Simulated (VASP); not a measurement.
A calculation with VASP 6.6.1 of B2W (ASE script, structure from a POSCAR):

File run.py:

```python
from ase.calculators.vasp import Vasp
from ase.dft.bandgap import bandgap
from ase.io import read

atoms = read('POSCAR')
calc = Vasp(
    directory='calc',
    xc='pbe',
    pp='PBE',
    setups='materialsproject',
    prec='Accurate',
    encut=520,
    ediff=1e-07,
    ismear=0,
    sigma=0.05,
    lreal=False,
    lasph=True,
    nelm=100,
    algo='Normal',
    isif=2,
    lwave=False,
    lcharg=False,
    kpts=[10, 10, 9],
    gamma=True,
    nbands=17,
)
atoms.calc = calc

print('energy (eV):', atoms.get_potential_energy())
print('free energy (eV):', atoms.get_potential_energy(force_consistent=True))
print('forces (eV/A):')
print(atoms.get_forces())
print('stress (eV/A^3, Voigt):', atoms.get_stress())
print('Fermi level (eV):', calc.get_fermi_level())
gap, top, bottom = bandgap(calc)
print('band gap (eV):', gap, 'from (spin, k, band)', top, 'to', bottom)
```

Contents of POSCAR:

```
B2W
1.0
    3.0200000000      0.0000000000      0.0000000000
   -1.5100000000      2.6153967194      0.0000000000
    0.0000000000      0.0000000000      3.0500000000
W B
1 2
Direct
    0.0000000000      0.0000000000      0.0000000000
    0.6666666667      0.3333333333      0.5000000000
    0.3333333333      0.6666666667      0.5000000000
```

Potentials or basis: VASP PAW PBE potentials, release 64 (W_sv, B).

The run is started by

```sh
$ python run.py
```

Task: Write the same calculation in another form: native input, structure from a POSCAR.

Result: As run:

The input INCAR:

```
PREC = Accurate
ENCUT = 520
EDIFF = 1E-7
ISMEAR = 0
SIGMA = 0.05
LREAL = F
LASPH = T
NELM = 80
ALGO = Normal
ISIF = 2
LWAVE = F
LCHARG = T
GGA = PE
LELF = T
LVHAR = T
```

The input KPOINTS:

```
Automatic mesh
0
Gamma
  10 10 9
```

File POSCAR:

```
B2W
1.0
    3.0200000000      0.0000000000      0.0000000000
   -1.5100000000      2.6153967194      0.0000000000
    0.0000000000      0.0000000000      3.0500000000
W B
1 2
Direct
    0.0000000000      0.0000000000      0.0000000000
    0.6666666667      0.3333333333      0.5000000000
    0.3333333333      0.6666666667      0.5000000000
```

Potentials or basis: VASP PAW PBE potentials, release 64 (W_sv, B).

Run with:

```bash
$ cat potpaw_PBE.64/W_sv/POTCAR potpaw_PBE.64/B/POTCAR > POTCAR
$ mpirun -np 1 vasp_std > vasp.out
```

Both were run:

|  | ASE script, structure from a POSCAR | native input, structure from a POSCAR |
| --- | --- | --- |
| Pressure | 38.4 GPa | 38.4 GPa |
| Band gap on the k mesh | none (metal or under the smearing width) | none (metal or under the smearing width) |

Keys that steer only the numerical path or the files written may differ.

Caveat: the pressure on the cell as given is tens of GPa.

Of two timed runs behind this (PBE single point; inputs of 3 atoms), the shorter took 10 s of wall time and the longer 13 s, on one MPI rank of Intel Xeon Platinum 8488C (Sapphire Rapids). The hosts were shared with other jobs.
